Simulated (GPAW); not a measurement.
CaF2:

```
Ca F
1.0
     3.74957    0.00000    0.00000
     0.00000    3.74957    0.00000
     0.00000    0.00000    3.02289
Ca F
1 2
Direct
  0.00000 0.00000 0.50000
  0.50000 0.00000 0.00000
  0.00000 0.50000 0.00000
```

The cell comes from a database or a generator and needn't be the stable form of this composition.

- Program: GPAW 26.7.0
- Task: relaxation of cell and atoms
- Functional: LDA
- Potentials or basis: the program's PAW data sets (release 1.2.1) made for this functional
- Cutoff: 800 eV
- Basis: pw
- k mesh: 7 × 7 × 9
- Occupations: fermi-dirac, width 0.05 eV
- Spin: no spin polarisation

At the start: pressure -9.2 GPa; volume 14.17 Å³/atom.

Task: How do energy, volume and symmetry change on relaxing?

Result: Over 8 steps the energy falls by 33.2 meV/atom and the volume is 12.61 Å³/atom (-11.0 %); space group P4/mmm (No. 123, to 0.05 Å).

The path:
| step | energy change (eV) | largest force (eV/Å) | pressure (GPa) | volume (Å³) |
| --- | --- | --- | --- | --- |
| 1 | 0.0000 | 0.0000 | -9.22 | 42.50 |
| 2 | -0.0223 | 0.0000 | -8.52 | 42.01 |
| 3 | -0.0886 | 0.0000 | 1.91 | 37.21 |
| 4 | -0.1009 | 0.0000 | -0.27 | 37.96 |
| 5 | -0.1000 | 0.0000 | -0.02 | 37.87 |
| 6 | -0.0998 | 0.0000 | 0.04 | 37.85 |
| 7 | -0.0994 | 0.0000 | 0.13 | 37.82 |
| 8 | -0.0996 | 0.0000 | 0.08 | 37.83 |

Final structure:
```
Ca F
1.0
     3.60418    0.00000    0.00000
     0.00000    3.60418    0.00000
     0.00000    0.00000    2.91208
Ca F
1 2
Cartesian
  0.0000 0.0000 1.4560
  1.8021 0.0000 0.0000
  0.0000 1.8021 0.0000
```

Caveat: the real-space grid changes only in steps as the cell moves.

Run time: the LDA cell relaxation behind this (3 atoms in its input) took 5.4 min on one thread of Arm Neoverse N1. The host was shared with other jobs.
